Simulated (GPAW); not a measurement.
# NbRu (P4/mmm) in GPAW: a series of runs, part 2 of 3

GPAW 26.7.0.

## (3) Relaxation of cell and atoms, PBEsol+D3

Input file run.py:

```python
from ase import Atoms
from ase.calculators.mixing import SumCalculator
from ase.filters import FrechetCellFilter
from ase.io import write
from ase.optimize import BFGS
from dftd3.ase import DFTD3
from gpaw import GPAW, PW, setup_paths

setup_paths.insert(0, '.')

atoms = Atoms(['Ru', 'Nb'],
              cell=[[3.0, 0.0, 0.0],
                    [0.0, 3.0, 0.0],
                    [0.0, 0.0, 3.38]],
              scaled_positions=[[0.5, 0.5, 0.5],
                                [0.0, 0.0, 0.0]],
              pbc=True)

calc = GPAW(mode=PW(600),
            xc='PBEsol',
            kpts={'size': (8, 8, 7), 'gamma': True},
            occupations={'name': 'fermi-dirac', 'width': 0.05},
            nbands=28,
            convergence={'density': 1e-05, 'forces': 0.0001},
            maxiter=150,
            txt='gpaw.txt')
atoms.calc = SumCalculator([calc, DFTD3(method='pbesol', damping='d3zero')])
opt = BFGS(FrechetCellFilter(atoms), trajectory='relax.traj', logfile='-')
done = opt.run(fmax=0.02, steps=60)
calc.write('gs.gpw')
write('result.traj', atoms)
print('Converged:', done)
print('Cell:', atoms.cell.cellpar().round(4))
print('Volume:', round(atoms.get_volume(), 4))
print(atoms.get_scaled_positions().round(5))
```

Potentials or basis: PAW data sets generated in the run's folder for this functional, pw.

On the command line:

```console
$ gpaw-setup -f PBEsol Nb Ru
$ OMP_NUM_THREADS=1 python run.py
```

gpaw.txt:

```text
__  _  _
 | _ |_)|_||  |
 |__||  | ||/\| - 26.7.0

Input parameters:
  mode=PW(ecut=600.0),
  convergence={'density': 1e-05, 'forces': 0.0001},
  kpts=MonkhorstPack(size=(8, 8, 7), gamma=True),
  maxiter=150,
  nbands=28,
  occupations=Occupations(name='fermi-dirac', width=0.05),
  xc=XC(name='PBEsol')

Diagonalizing LCAO Hamiltonian
Converting LCAO to pw mode
   .------.
  /|      |
 * |      |
 | | Ru   |
 | .------.
 |/      /
 Nb-----*

Atoms  # Å, Bohr magnetons
|   | symbol |        x |        y |        z |    initial magnetic moments |
|---|--------|----------|----------|----------|-----------------------------|
| 0 |     Ru | 1.500000 | 1.500000 | 1.690000 | ( 0.0000,  0.0000,  0.0000) |
| 1 |     Nb | 0.000000 | 0.000000 | 0.000000 | ( 0.0000,  0.0000,  0.0000) |

Unit cell  # Å
| periodic |        x |        y |        z |  lengths |    angles |
|----------|----------|----------|----------|----------|-----------|
|      yes | 3.000000 | 0.000000 | 0.000000 | 3.000000 | 90.000000 |
|      yes | 0.000000 | 3.000000 | 0.000000 | 3.000000 | 90.000000 |
|      yes | 0.000000 | 0.000000 | 3.380000 | 3.380000 | 90.000000 |

Number of symmetries: 16
Symmetry operations  # r_c * U_cc + t_c -> r_c
|    | kind |            matrix            |
|----|------|------------------------------|
|  0 |  E   |  1, 0, 0,  0, 1, 0,  0, 0, 1 |
[... 908 lines left out ...]
  Zero:             -0.312623
  External:          0.000000
  Xc:              -14.412869
  Entropy:          -0.015686
  Spinorbit:         0.000000
  ----------------------------
  Free energy:     -21.839722
  Extrapolated:    -21.831878
[... 31 lines left out ...]
Stress tensor  # eV/Ang^3
|         x |         y |         z |
|-----------|-----------|-----------|
| -0.039898 |  0.000000 |  0.000000 |
|  0.000000 | -0.039898 |  0.000000 |
|  0.000000 |  0.000000 | -0.041286 |

Forces  # eV/Ang
|       x |        y |       z |
|---------|----------|---------|
| 0.00000 |  0.00000 | 0.00000 |  # Ru   0
| 0.00000 | -0.00000 | 0.00000 |  # Nb   1

Interpolating wave functions to new cell

           Ru

       Nb

Atoms  # Å, Bohr magnetons
|   | symbol |         x |        y |         z |    initial magnetic moments |
|---|--------|-----------|----------|-----------|-----------------------------|
| 0 |     Ru |  1.490669 | 1.490669 |  1.692262 | ( 0.0000,  0.0000,  0.0000) |
| 1 |     Nb | -0.000000 | 0.000000 | -0.000000 | ( 0.0000,  0.0000,  0.0000) |

Unit cell  # Å
| periodic |         x |        y |         z |  lengths |    angles |
|----------|-----------|----------|-----------|----------|-----------|
|      yes |  2.981338 | 0.000000 | -0.000000 | 2.981338 | 90.000000 |
|      yes | -0.000000 | 2.981338 |  0.000000 | 2.981338 | 90.000000 |
|      yes | -0.000000 | 0.000000 |  3.384524 | 3.384524 | 90.000000 |

Number of symmetries: 16
Symmetry operations  # r_c * U_cc + t_c -> r_c
|    | kind |            matrix            |
|----|------|------------------------------|
|  0 |  E   |  1, 0, 0,  0, 1, 0,  0, 0, 1 |
|  1 |  σ   |  1, 0, 0,  0, 1, 0,  0, 0,-1 |
|  2 |  σ   |  1, 0, 0,  0,-1, 0,  0, 0, 1 |
|  3 |  C2  |  1, 0, 0,  0,-1, 0,  0, 0,-1 |
|  4 |  σ   |  0, 1, 0,  1, 0, 0,  0, 0, 1 |
|  5 |  C2  |  0, 1, 0,  1, 0, 0,  0, 0,-1 |
|  6 |  C4  |  0, 1, 0, -1, 0, 0,  0, 0, 1 |
|  7 |  S4  |  0, 1, 0, -1, 0, 0,  0, 0,-1 |
|  8 |  C4  |  0,-1, 0,  1, 0, 0,  0, 0, 1 |
[... 200 lines left out ...]
Stress tensor  # eV/Ang^3
|         x |         y |         z |
|-----------|-----------|-----------|
| -0.040864 |  0.000000 | -0.000000 |
|  0.000000 | -0.040864 |  0.000000 |
| -0.000000 |  0.000000 | -0.037243 |

Forces  # eV/Ang
|        x |       y |       z |
|----------|---------|---------|
| -0.00000 | 0.00000 | 0.00000 |  # Ru   0
|  0.00000 | 0.00000 | 0.00000 |  # Nb   1

# Writing to gs.gpw (mode='')
```

Wall time 1.9 min (1 thread of Arm Neoverse V2, shared host); peak memory 0.26 GiB.

What came out:

```yaml
Free_energy: -22.7658 eV
Relaxed_volume: 15.04 Å³/atom
Relaxed_cell: a = 2.981 Å, b = 2.981 Å, c = 3.385 Å, α = 90.00°, β = 90.00°, γ = 90.00°
Space_group_after_relaxing_to_0.05_Å: P4/mmm (No. 123)
Energy_gained_by_relaxing: 1.7 meV/atom
Ionic_steps: 5
Pressure_after_relaxing: 0.1 GPa
Band_gap_on_the_k_mesh: none (metal or under the smearing width)
Dispersion_energy_per_atom: -0.463 eV
```

The path:
| step | energy change (eV) | largest force (eV/Å) | pressure (GPa) | volume (Å³) |
| --- | --- | --- | --- | --- |
| 1 | 0.0000 | 0.0000 | -2.78 | 30.42 |
| 2 | -0.0023 | 0.0000 | -1.34 | 30.25 |
| 3 | -0.0032 | 0.0000 | 0.13 | 30.08 |
| 4 | -0.0033 | 0.0000 | 0.17 | 30.07 |
| 5 | -0.0035 | 0.0000 | 0.06 | 30.08 |

Final structure:
```
Ru Nb
1.0
     2.98134    0.00000    0.00000
     0.00000    2.98134    0.00000
     0.00000    0.00000    3.38452
Ru Nb
1 1
Cartesian
  1.4907 1.4907 1.6923
  0.0000 0.0000 0.0000
```

Levels at points of the mesh, in eV from the Fermi level:
```
           k point  band 10  band 11  band 12  band 13  band 14  band 15  band 16  band 17  band 18  band 19
(0.00, 0.00, 0.00)    -5.95    -5.68    -2.32    -2.32    -1.24     0.22     1.81     3.94     4.17     4.17
(0.50, 0.00, 0.00)    -3.66    -3.51    -2.48    -2.15    -1.78    -1.04    -0.95     0.31     2.04     2.30
(0.50, 0.50, 0.00)    -5.68    -4.69    -4.69     0.62     1.44     2.27     2.27     3.02     4.53     4.53
```

Caveat: the real-space grid changes only in steps as the cell moves; pairwise dispersion overbinds metals, which lowers pressure and volume.

## (4) Relaxation of cell and atoms, PBEsol+D3(BJ)

Edit run.py of step 3 so:

```diff
@@ -26,3 +26,3 @@
             txt='gpaw.txt')
-atoms.calc = SumCalculator([calc, DFTD3(method='pbesol', damping='d3zero')])
+atoms.calc = SumCalculator([calc, DFTD3(method='pbesol', damping='d3bj')])
 opt = BFGS(FrechetCellFilter(atoms), trajectory='relax.traj', logfile='-')
```

On the command line:

```console
$ gpaw-setup -f PBEsol Nb Ru
$ OMP_NUM_THREADS=1 python run.py
```

Wall time 2 min (1 thread of Arm Neoverse V2, shared host); peak memory 0.26 GiB.

It converged, with:

| Quantity | Value |
| --- | --- |
| Free energy | -23.2459 eV |
| Relaxed volume | 14.98 Å³/atom |
| Relaxed cell | a = 2.980 Å, b = 2.980 Å, c = 3.373 Å, α = 90.00°, β = 90.00°, γ = 90.00° |
| Space group after relaxing (to 0.05 Å) | P4/mmm (No. 123) |
| Energy gained by relaxing | 3.1 meV/atom |
| Ionic steps | 5 |
| Pressure after relaxing | 0.0 GPa |
| Band gap on the k mesh | none (metal or under the smearing width) |
| Dispersion energy per atom | -0.706 eV |

Step by step:
| step | energy change (eV) | largest force (eV/Å) | pressure (GPa) | volume (Å³) |
| --- | --- | --- | --- | --- |
| 1 | 0.0000 | 0.0000 | -4.04 | 30.42 |
| 2 | -0.0046 | 0.0000 | -1.93 | 30.17 |
| 3 | -0.0060 | 0.0000 | 0.07 | 29.95 |
| 4 | -0.0060 | 0.0000 | 0.05 | 29.95 |
| 5 | -0.0061 | 0.0000 | 0.00 | 29.95 |

Final structure:
```
CELL_PARAMETERS angstrom
2.97989 0.00000 0.00000
0.00000 2.97989 0.00000
0.00000 0.00000 3.37299
ATOMIC_POSITIONS crystal
Ru 0.50000 0.50000 0.50000
Nb 0.00000 0.00000 0.00000
```

Levels at points of the mesh, in eV from the Fermi level:
```
           k point  band 10  band 11  band 12  band 13  band 14  band 15  band 16  band 17  band 18  band 19
(0.00, 0.00, 0.00)    -5.99    -5.73    -2.35    -2.35    -1.29     0.23     1.80     3.95     4.18     4.18
(0.50, 0.00, 0.00)    -3.69    -3.55    -2.50    -2.18    -1.81    -1.06    -0.95     0.29     2.03     2.29
(0.50, 0.50, 0.00)    -5.72    -4.71    -4.71     0.59     1.42     2.26     2.26     3.00     4.55     4.55
```

Caveat: the real-space grid changes only in steps as the cell moves; pairwise dispersion overbinds metals, which lowers pressure and volume.

## (5) Relaxation of cell and atoms, PBEsol+D3(BJ)+ATM

Edit run.py of step 4 so:

```diff
@@ -26,3 +26,3 @@
             txt='gpaw.txt')
-atoms.calc = SumCalculator([calc, DFTD3(method='pbesol', damping='d3bj')])
+atoms.calc = SumCalculator([calc, DFTD3(damping='d3bj', params_tweaks=dict(method='pbesol', atm=True))])
 opt = BFGS(FrechetCellFilter(atoms), trajectory='relax.traj', logfile='-')
```

Potentials or basis: PAW data sets generated in the run's folder for this functional, pw.

On the command line:

```console
$ gpaw-setup -f PBEsol Nb Ru
$ OMP_NUM_THREADS=1 python run.py
```

gpaw.txt:

```text
__  _  _
 | _ |_)|_||  |
 |__||  | ||/\| - 26.7.0

Input parameters:
  mode=PW(ecut=600.0),
  convergence={'density': 1e-05, 'forces': 0.0001},
  kpts=MonkhorstPack(size=(8, 8, 7), gamma=True),
  maxiter=150,
  nbands=28,
  occupations=Occupations(name='fermi-dirac', width=0.05),
  xc=XC(name='PBEsol')

Diagonalizing LCAO Hamiltonian
Converting LCAO to pw mode
   .------.
  /|      |
 * |      |
 | | Ru   |
 | .------.
 |/      /
 Nb-----*

Atoms  # Å, Bohr magnetons
|   | symbol |        x |        y |        z |    initial magnetic moments |
|---|--------|----------|----------|----------|-----------------------------|
| 0 |     Ru | 1.500000 | 1.500000 | 1.690000 | ( 0.0000,  0.0000,  0.0000) |
| 1 |     Nb | 0.000000 | 0.000000 | 0.000000 | ( 0.0000,  0.0000,  0.0000) |

Unit cell  # Å
| periodic |        x |        y |        z |  lengths |    angles |
|----------|----------|----------|----------|----------|-----------|
|      yes | 3.000000 | 0.000000 | 0.000000 | 3.000000 | 90.000000 |
|      yes | 0.000000 | 3.000000 | 0.000000 | 3.000000 | 90.000000 |
|      yes | 0.000000 | 0.000000 | 3.380000 | 3.380000 | 90.000000 |

Number of symmetries: 16
Symmetry operations  # r_c * U_cc + t_c -> r_c
|    | kind |            matrix            |
|----|------|------------------------------|
|  0 |  E   |  1, 0, 0,  0, 1, 0,  0, 0, 1 |
|  1 |  σ   |  1, 0, 0,  0, 1, 0,  0, 0,-1 |
|  2 |  σ   |  1, 0, 0,  0,-1, 0,  0, 0, 1 |
|  3 |  C2  |  1, 0, 0,  0,-1, 0,  0, 0,-1 |
|  4 |  σ   |  0, 1, 0,  1, 0, 0,  0, 0, 1 |
|  5 |  C2  |  0, 1, 0,  1, 0, 0,  0, 0,-1 |
|  6 |  C4  |  0, 1, 0, -1, 0, 0,  0, 0, 1 |
|  7 |  S4  |  0, 1, 0, -1, 0, 0,  0, 0,-1 |
|  8 |  C4  |  0,-1, 0,  1, 0, 0,  0, 0, 1 |
[... 220 lines left out ...]
       Nb

Atoms  # Å, Bohr magnetons
|   | symbol |         x |         y |         z |    initial magnetic moments |
|---|--------|-----------|-----------|-----------|-----------------------------|
[... 493 lines left out ...]
| 1 |     Nb | 0.000000 | 0.000000 | -0.000000 | ( 0.0000,  0.0000,  0.0000) |

Unit cell  # Å
| periodic |         x |        y |         z |  lengths |    angles |
|----------|-----------|----------|-----------|----------|-----------|
|      yes |  2.988591 | 0.000000 | -0.000000 | 2.988591 | 90.000000 |
|      yes | -0.000000 | 2.988591 | -0.000000 | 2.988591 | 90.000000 |
|      yes | -0.000000 | 0.000000 |  3.373822 | 3.373822 | 90.000000 |

Number of symmetries: 16
Symmetry operations  # r_c * U_cc + t_c -> r_c
|    | kind |            matrix            |
|----|------|------------------------------|
|  0 |  E   |  1, 0, 0,  0, 1, 0,  0, 0, 1 |
|  1 |  σ   |  1, 0, 0,  0, 1, 0,  0, 0,-1 |
|  2 |  σ   |  1, 0, 0,  0,-1, 0,  0, 0, 1 |
|  3 |  C2  |  1, 0, 0,  0,-1, 0,  0, 0,-1 |
|  4 |  σ   |  0, 1, 0,  1, 0, 0,  0, 0, 1 |
|  5 |  C2  |  0, 1, 0,  1, 0, 0,  0, 0,-1 |
|  6 |  C4  |  0, 1, 0, -1, 0, 0,  0, 0, 1 |
|  7 |  S4  |  0, 1, 0, -1, 0, 0,  0, 0,-1 |
|  8 |  C4  |  0,-1, 0,  1, 0, 0,  0, 0, 1 |
[... 142 lines left out ...]
SCF iterations
|iter     | |      energy | eigst |  dens |force |
|---------|-|-------------|-------|-------|------|
|iter:   1| |  -21.834202 | -4.43 |       |      |
|iter:   2| |  -21.834203 | -7.31 | -3.86 |      |
|iter:   3| |  -21.834204c| -7.41c| -3.89 |      |
|iter:   4| |  -21.834213c| -7.67c| -4.02 |      |
|iter:   5| |  -21.834210c| -8.55c| -4.36 |      |
|iter:   6| |  -21.834210c| -8.82c| -4.98 |      |
|iter:   7| |  -21.834210c| -9.40c| -5.43c|      |
|iter:   8| |  -21.834210c|-10.31c| -6.32c|-25.50c|

Converged in 8 steps
Energy contributions relative to reference atoms: (reference = -227030.650744)

Energy contributions:
  Kinetic:           1.021296
  Coulomb:          -8.203075
  Zero:             -0.310835
  External:          0.000000
  Xc:              -14.333710
  Entropy:          -0.015773
  Spinorbit:         0.000000
  ----------------------------
  Free energy:     -21.842097
  Extrapolated:    -21.834210
[... 48 lines left out ...]
       Nb

Atoms  # Å, Bohr magnetons
|   | symbol |         x |         y |        z |    initial magnetic moments |
|---|--------|-----------|-----------|----------|-----------------------------|
| 0 |     Ru |  1.493176 |  1.493176 | 1.689760 | ( 0.0000,  0.0000,  0.0000) |
| 1 |     Nb | -0.000000 | -0.000000 | 0.000000 | ( 0.0000,  0.0000,  0.0000) |

Unit cell  # Å
| periodic |         x |         y |         z |  lengths |    angles |
|----------|-----------|-----------|-----------|----------|-----------|
|      yes |  2.986353 | -0.000000 | -0.000000 | 2.986353 | 90.000000 |
|      yes |  0.000000 |  2.986353 | -0.000000 | 2.986353 | 90.000000 |
|      yes | -0.000000 | -0.000000 |  3.379520 | 3.379520 | 90.000000 |

Number of symmetries: 16
Symmetry operations  # r_c * U_cc + t_c -> r_c
|    | kind |            matrix            |
|----|------|------------------------------|
|  0 |  E   |  1, 0, 0,  0, 1, 0,  0, 0, 1 |
|  1 |  σ   |  1, 0, 0,  0, 1, 0,  0, 0,-1 |
|  2 |  σ   |  1, 0, 0,  0,-1, 0,  0, 0, 1 |
|  3 |  C2  |  1, 0, 0,  0,-1, 0,  0, 0,-1 |
|  4 |  σ   |  0, 1, 0,  1, 0, 0,  0, 0, 1 |
|  5 |  C2  |  0, 1, 0,  1, 0, 0,  0, 0,-1 |
|  6 |  C4  |  0, 1, 0, -1, 0, 0,  0, 0, 1 |
|  7 |  S4  |  0, 1, 0, -1, 0, 0,  0, 0,-1 |
|  8 |  C4  |  0,-1, 0,  1, 0, 0,  0, 0, 1 |
[... 200 lines left out ...]
Stress tensor  # eV/Ang^3
|         x |         y |         z |
|-----------|-----------|-----------|
| -0.036360 |  0.000000 |  0.000000 |
|  0.000000 | -0.036360 | -0.000000 |
|  0.000000 | -0.000000 | -0.036607 |

Forces  # eV/Ang
|       x |        y |       z |
|---------|----------|---------|
| 0.00000 | -0.00000 | 0.00000 |  # Ru   0
| 0.00000 |  0.00000 | 0.00000 |  # Nb   1

# Writing to gs.gpw (mode='')
```

stdout:

```text
Step          Energy          fmax
BFGS:    0      -23.074215        0.254447
BFGS:    1      -23.075881        0.130742
BFGS:    2      -23.076370        0.042065
BFGS:    3      -23.076402        0.037980
BFGS:    4      -23.076496        0.001531
Converged: True
Cell: [ 2.9864  2.9864  3.3795 90.     90.     90.    ]
Volume: 30.1396
[[0.5 0.5 0.5]
 [0.  0.  0. ]]
```

Wall time 2 min (1 thread of Arm Neoverse V2, shared host); peak memory 0.26 GiB.

Results:

- Free energy: -23.0844 eV
- Relaxed volume: 15.07 Å³/atom
- Relaxed cell: a = 2.986 Å, b = 2.986 Å, c = 3.380 Å, α = 90.00°, β = 90.00°, γ = 90.00°
- Space group after relaxing (to 0.05 Å): P4/mmm (No. 123)
- Energy gained by relaxing: 1.1 meV/atom
- Ionic steps: 5
- Pressure after relaxing: 0.0 GPa
- Band gap on the k mesh: none (metal or under the smearing width)
- Dispersion energy per atom: -0.621 eV

Step by step:
```
step  energy change (eV)  largest force (eV/Å)  pressure (GPa)  volume (Å³)
   1              0.0000                0.0000           -2.40        30.42
   2             -0.0017                0.0000           -1.13        30.27
   3             -0.0022                0.0000            0.06        30.14
   4             -0.0022                0.0000            0.07        30.13
   5             -0.0023                0.0000            0.01        30.14
```

Final structure:
```yaml
crystal:
  lattice:
    - [2.98635, 0.00000, 0.00000]
    - [0.00000, 2.98635, 0.00000]
    - [0.00000, 0.00000, 3.37952]
  atoms:
    - { symbol: Ru, position: [0.50000, 0.50000, 0.50000] }
    - { symbol: Nb, position: [0.00000, 0.00000, 0.00000] }
```

Levels at points of the mesh, in eV from the Fermi level:
```csv
k point,band 10,band 11,band 12,band 13,band 14,band 15,band 16,band 17,band 18,band 19
"(0.00, 0.00, 0.00)",-5.94,-5.68,-2.33,-2.33,-1.28,0.23,1.79,3.92,4.14,4.14
"(0.50, 0.00, 0.00)",-3.68,-3.52,-2.48,-2.16,-1.80,-1.05,-0.94,0.29,2.02,2.26
"(0.50, 0.50, 0.00)",-5.68,-4.67,-4.67,0.58,1.40,2.23,2.23,2.97,4.51,4.51
```

Caveat: the real-space grid changes only in steps as the cell moves; pairwise dispersion overbinds metals, which lowers pressure and volume.

(Part 2 of 3 ends here.)
